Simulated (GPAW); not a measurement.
A run of GPAW 26.7.0 is set up as follows.

The input run.py:

```python
from ase import Atoms
from ase.eos import EquationOfState
from ase.io import Trajectory
from ase.units import GPa
from gpaw import GPAW, PW, setup_paths

setup_paths.insert(0, '.')

atoms = Atoms(['Pt', 'Ni'],
              cell=[[2.7099397941, 0.0, 0.0],
                    [0.0, 2.7099397941, 0.0],
                    [0.0, 0.0, 3.57832]],
              scaled_positions=[[0.0, 0.0, 0.0],
                                [0.5, 0.5, 0.5]],
              pbc=True)
atoms.set_initial_magnetic_moments([0.0, 1.0])

traj = Trajectory('eos.traj', 'w')
volumes, energies = [], []
for x in [0.94, 0.96, 0.98, 1.0, 1.02, 1.04, 1.06]:
    a = atoms.copy()
    a.set_cell(atoms.cell * x**(1 / 3), scale_atoms=True)
    calc = GPAW(mode=PW(600),
                xc='PBEsol',
                kpts={'size': (7, 7, 5), 'gamma': True},
                occupations={'name': 'fermi-dirac', 'width': 0.05},
                nbands=29,
                convergence={'density': 1e-05, 'energy': 1e-05},
                maxiter=150,
                txt=f'eos-{x:.2f}.txt')
    a.calc = calc
    energies.append(a.get_potential_energy(force_consistent=True))
    volumes.append(a.get_volume())
    p = -a.get_stress()[:3].mean() / GPa
    calc.write(f'eos-{x:.2f}.gpw')
    traj.write(a)
    print(f'{x:.2f} {volumes[-1]:10.4f} A^3 {energies[-1]:14.6f} eV {p:9.3f} GPa', flush=True)

v0, e0, B = EquationOfState(volumes, energies, eos='birchmurnaghan').fit()
print(f'V0 = {v0:.4f} A^3, E0 = {e0:.6f} eV, B0 = {B / GPa:.2f} GPa')
```

Potentials or basis: PAW data sets generated in the run's folder for this functional, pw.

Launch:

```bash
$ gpaw-setup -f PBEsol Ni Pt
$ OMP_NUM_THREADS=1 python run.py
```

Problem. Estimate the equilibrium volume.

Solution. 12.91 Å³/atom.

Problem. What does it give for the pressure derivative of the bulk modulus?

Solution. 5.1.

Problem. Estimate the bulk modulus at fixed shape and positions.

Solution. 243 GPa.

Energy against volume, from the lowest point:
```
volume (Å³/atom)  energy (meV/atom)
          12.351              19.86
          12.614               5.25
          12.876               0.00
          13.139               3.01
          13.402              13.28
          13.665              29.98
          13.928              52.42
```

Caveat: the stock nickel data set gives pressures a few GPa off other programs; the cell was scaled at fixed shape and fractional positions, which overstates the stiffness of a crystal with free parameters, most of all of layers and chains. Spin-orbit coupling is left out, which matters for the levels of Pt.

Time and hardware: the PBEsol equation of state behind this (2 atoms in its input) took 3.4 min of wall time on one thread of Intel Xeon Platinum 8488C (Sapphire Rapids). The host was shared, so the time is rough.
